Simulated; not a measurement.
# Na3PS4 — S-33 NMR of the central transition

Cell: a Materials Project structure (computed, not necessarily an observed phase).

Space group P-42_1c (No. 114); a = 6.9237, c = 7.0771 Å.

```csv
site,Wyckoff,site symmetry,x,y,z
Na1,4d,2..,0.0000,0.5000,0.4197
Na5,2a,-4..,0.0000,0.0000,0.0000
P,2b,-4..,0.0000,0.0000,0.5000
S,8e,1,0.3098,0.3485,0.1659
```

One atom of each set is listed.

All values are calculated (DFT, PBE, plane waves and PAW, scalar-relativistic, 420 eV cutoff, Γ-centred 4×4×4 k-points, Fermi–Dirac smearing 0.02 eV), not measured.

S-33 has I = 3/2 and Q = -69.40 mb (Pyykkö 2018); at 23.5 T its Larmor frequency is ν₀ = 76.9 MHz. Only the quadrupole interaction is simulated: positions count from each site's isotropic chemical shift, and shift anisotropy, dipolar and J coupling are left out.

**Question.** What does the S-33 spectrum (static powder) show for each site?

**Answer.** 

```
site                              first shell  C_Q (MHz)     η  P_Q (MHz)  δ_QIS (ppm)  breadth (kHz)
   S  1 P at 2.05 Å; also 4 Na at 2.81–2.99 Å      -32.2  0.07       32.3        -4401           1866
```

δ_QIS = −(ν_Q²/30ν₀²)[I(I+1) − 3/4](1 + η²/3) × 10⁶ ppm with ν_Q = 3|C_Q|/[2I(2I−1)]; it falls as 1/B₀² in ppm, and the breadth as 1/B₀ in kHz.

At S V_zz points along its bond to P (within 1°).

With ν_Q/ν₀ up to 0.21, terms beyond second order are no longer negligible.

The largest force is 0.3 eV/Å, so the atoms aren't at the calculated equilibrium and relaxing them would move these values.

Run time: the run behind this (16 atoms in its input) took 27 s (wall time) on one thread of Intel Xeon 6975P-C (Granite Rapids). The command was `dft run input.yaml --threads 1 --pin off --max-ram 2560MiB --backend cpu --events-out ev --progress --plain --runs-dir out`. The host was shared with other jobs. The program was a development build.
